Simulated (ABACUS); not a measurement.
# PtS under changes of volume

One of the cells (18.672 Å³/atom); the others are scaled copies at fixed shape and fractional positions:

```xyz
4
Lattice="3.4945 0.0000 0.0000 0.0000 3.4945 0.0000 0.0000 0.0000 6.1163" Properties=species:S:1:pos:R:3 pbc="T T T"
Pt    0.0000    1.7472    0.0000
Pt    1.7472    0.0000    3.0581
S     0.0000    0.0000    1.5291
S     0.0000    0.0000    4.5872
```

The cell comes from a database or a generator and needn't be the stable form of this composition.

| Property | Result |
| --- | --- |
| Program | ABACUS 3.10.1 |
| Functional | PBE |
| Potentials or basis | PseudoDojo NC SR 0.4.1 PBE standard |
| Cutoff | 1143 eV |
| Density cutoff | 4572 eV |
| Basis | plane waves |
| k mesh | 8 × 8 × 5 |
| Occupations | fermi-dirac, width 0.05 eV |
| Spin | no spin polarisation |

```csv
volume (Å³/atom),energy over the lowest point (meV/atom),pressure (GPa),gap on the mesh (eV)
17.552,55.20,13.4,0.76
17.925,28.85,9.3,0.65
18.298,?,?,?
18.672,2.20,2.4,0.46
19.045,0.00,-0.5,0.37
19.419,4.11,-3.0,0.29
19.792,13.81,-5.3,0.21
```

What does the run at 18.298 Å³/atom give?

Energy over the lowest point 11.52 meV/atom; pressure 5.6 GPa; gap on the mesh 0.55 eV.

Worked out: A Birch-Murnaghan fit of order 3 (a polynomial in V^(-2/3)) to the other rows has its minimum at 18.98 Å³/atom with B0 = V·E''(V) = 140 GPa and B' = 5.1 at fixed shape and positions, which overstates the stiffness. It gives 11.53 meV/atom at 18.298 Å³/atom, against the run's 11.52, and -dE/dV = 5.7 GPa, against 5.6. A straight line through the other rows of the gap, of slope -4.57 eV per unit of ln V (its deformation potential), gives 0.56 eV, against the run's 0.55.

Energies are extrapolated to zero smearing.

Caveats: spin-orbit coupling is left out, which moves the levels of the heavy elements; an odd mesh through Γ misses points on the zone boundary, where band edges often lie.

Time and hardware: 7 timed runs behind this (PBE equation of state; inputs of 4 atoms) took 54 to 71 s of wall time each (median 59 s), on 4 MPI ranks of Intel Xeon Platinum 8259CL (Skylake/Cascade Lake). Launch command: `OMP_NUM_THREADS=1 mpirun -np 4 abacus > log`. The hosts were shared with other jobs.
